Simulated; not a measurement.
FeSb:

```
Sb Fe
1.0
     4.06000    0.00000    0.00000
    -2.03000    3.51606    0.00000
     0.00000    0.00000    5.13000
Sb Fe
2 2
Direct
  0.66667 0.33333 0.75000
  0.33333 0.66667 0.25000
  0.00000 0.00000 0.50000
  0.00000 0.00000 0.00000
```

| Property | Result |
| --- | --- |
| Program | unnamed code |
| Task | relaxation of cell and atoms |
| Functional | BLYP |
| Dispersion | D4 |
| Potentials or basis | built-in PAW |
| Cutoff | 420 eV (not typed: the program's choice for these potentials) |
| k mesh | 8 × 8 × 5 |
| Occupations | fermi-dirac, width 0.05 eV |
| Spin | collinear spin, ferromagnetic start |
| Starting moments | [0.0, 0.0, 3.0, 3.0] μB |

At the start: volume 18.31 Å³/atom.

**Question.** How do energy, volume and symmetry change on relaxing?

**Answer.** It ends after 5 steps and the volume is 17.28 Å³/atom (-5.6 %); space group P6_3/mmc (No. 194, to 0.05 Å); moment 2.26 μB per cell.

The path:
```tsv
step	energy change (eV)	largest force (eV/Å)	volume (Å³)
1	0.0000	0.0000	73.23
2	-0.0781	0.0000	68.06
3	-0.0843	0.0000	69.33
4	-0.0846	0.0000	69.13
5	-0.0829	0.0000	69.13
```

Final structure:
```cif
data_structure
_symmetry_space_group_name_H-M 'P 1'
_symmetry_Int_Tables_number 1
_cell_length_a 3.9920
_cell_length_b 3.9920
_cell_length_c 5.0089
_cell_angle_alpha 90.000
_cell_angle_beta 90.000
_cell_angle_gamma 120.000
_cell_volume 69.13
loop_
_atom_site_label
_atom_site_type_symbol
_atom_site_fract_x
_atom_site_fract_y
_atom_site_fract_z
_atom_site_occupancy
Sb1 Sb 0.66667 0.33333 0.75000 1
Sb2 Sb 0.33333 0.66667 0.25000 1
Fe1 Fe 0.00000 0.00000 0.50000 1
Fe2 Fe 0.00000 0.00000 0.00000 1
```

Caveat: the plane-wave basis is chosen anew once the cell has moved, so the energies of steps on either side of that aren't comparable; only a ferromagnetic start was run, and an antiferromagnetic order may lie lower in energy; pairwise dispersion overbinds metals, which lowers pressure and volume; the PAW data sets come from PBE, with cores solved anew for the run's functional, which leaves a small shift of forces and pressure.

Timing: the BLYP+D4 cell relaxation behind this (4 atoms in its input) took 25 s on 2 threads of Intel Xeon Platinum 8375C (Ice Lake), with a peak memory of 0.56 GiB. Launch command: `dft run input.yaml --threads 2 --pin off --max-ram 5632MiB --backend cpu --events-out ev --progress --plain --runs-dir out`. The host was shared, so the time is rough. The program was a development build.
